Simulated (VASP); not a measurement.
Something may be wrong with this VASP 6.6.1 calculation of RbIO3.

INCAR

```
SYSTEM = RbIO3
  PREC = Accurate
  ENCUT = 520
  EDIFF = 1E-6
  ISMEAR = 0
  SIGMA = 0.05
  LREAL = .FALSE.
  LASPH = .TRUE.
  NELM = 99
  ALGO = Damped
  ISIF = 2
  LWAVE = .FALSE.
  LCHARG = .FALSE.
  METAGGA = RTPSS
  LMIXTAU = .TRUE.
  IVDW = 12
  VDW_S6 = 1.0
  VDW_S8 = 1.4023
  VDW_A1 = 0.4426
  VDW_A2 = 4.4723
  LORBIT = 10
  TIME = 8.0
```

The input KPOINTS:

```
Automatic mesh
0
G
  6 6 6
  0 0 0
```

POSCAR

```
RbIO3
4.5193
    0.705358999535      0.407239208262      0.580202845706
   -0.705358999535      0.407239208262      0.580202845706
    0.000000000000     -0.814478416525      0.580202845706
I Rb O
1 1 3
Direct
    0.0010502000      0.0010502000      0.0010502000
    0.5156429500      0.5156429500      0.5156429500
    0.6019416700      0.0365325900      0.0365325900
    0.0365325900      0.0365325900      0.6019416700
    0.0365325900      0.6019416700      0.0365325900
```

Potentials or basis: VASP PAW PBE potentials, release 54 (I, Rb_sv, O).

Run with:

```sh
$ cat potpaw_PBE.54/I/POTCAR potpaw_PBE.54/Rb_sv/POTCAR potpaw_PBE.54/O/POTCAR > POTCAR
$ mpirun -np 1 vasp_std > vasp.out
```

OUTCAR:

```text
SYSTEM = RbIO3
   PREC = Accurate
   ENCUT = 520
   EDIFF = 1E-6
   ISMEAR = 0
   LREAL = .FALSE.
   LASPH = .TRUE.
   NELM = 99
   ISIF = 2
   METAGGA = RTPSS
   IVDW = 12
   LORBIT = 10
 IVDW          = 12

 ion  position               nearest neighbor table
   1  0.001  0.001  0.001-   3 1.82   5 1.82   4 1.82   5 2.73   3 2.73   4 2.73   2 3.82   2 3.87
                             2 3.87   2 3.87   2 3.95   2 3.95   2 3.95   2 4.05
   2  0.516  0.516  0.516-   3 3.09   5 3.09   4 3.09   4 3.21   4 3.21   5 3.21   3 3.21   5 3.21
                             3 3.21   3 3.36   5 3.36   4 3.36   1 3.82   1 3.87   1 3.87   1 3.87
   3  0.602  0.037  0.037-   1 1.82   1 2.73   2 3.09   2 3.21   2 3.21   2 3.36
   4  0.037  0.037  0.602-   1 1.82   1 2.73   2 3.09   2 3.21   2 3.21   2 3.36
[... 214 lines left out ...]
    -3.187728927  1.840436154  2.622110721    -0.156851480  0.090558244  0.127124050
     0.000000000 -3.680872308  2.622110721     0.000000000 -0.181116488  0.127124050

 POSITION                                       TOTAL-FORCE (eV/Angst)
 -----------------------------------------------------------------------------------
      0.00000     -0.00000      0.00826         0.000000     -0.000000     88.799559
      0.00000     -0.00000      4.05622         0.000000      0.000000     -0.415657
      1.80237      1.04060      1.76994       -61.282604    -35.381528    -29.461301
      0.00000     -2.08120      1.76994         0.000000     70.763055    -29.461301
     -1.80237      1.04060      1.76994        61.282604    -35.381528    -29.461301
 -----------------------------------------------------------------------------------
    total drift:                               -0.000000     -0.000000     10.981125

  FREE ENERGIE OF THE ION-ELECTRON SYSTEM (eV)
  ---------------------------------------------------
  free  energy   TOTEN  =      3230.6900614876 eV

  energy  without entropy=     3230.6900614876  energy(sigma->0) =     3230.69006149

 total charge

# of ion       s       p       d       tot
------------------------------------------
    1        1.022   1.573   0.880   3.475
    2        1.077   2.302   0.291   3.670
    3        3.834   1.302   0.000   5.136
    4        3.834   1.302   0.000   5.136
    5        3.834   1.302   0.000   5.136
--------------------------------------------------
tot         13.601   7.781   1.171  22.553
```

On the terminal:

```text
POSCAR found type information on POSCAR I RbO
[... 35 lines left out ...]

 soft stop encountered!  aborting job ...
 deleting file STOPCAR
```

How did it end, and where is the flaw?

The run was cut off at its time limit. The input holds a flaw that was put in on purpose: damping step far too long (ALGO = Damped; TIME = 8).

The VASP run behind this (5 atoms in its input) was stopped at its time limit after 5.3 min of wall time on one MPI rank of Intel Xeon Platinum 8559C (Emerald Rapids). The host was shared with other jobs.
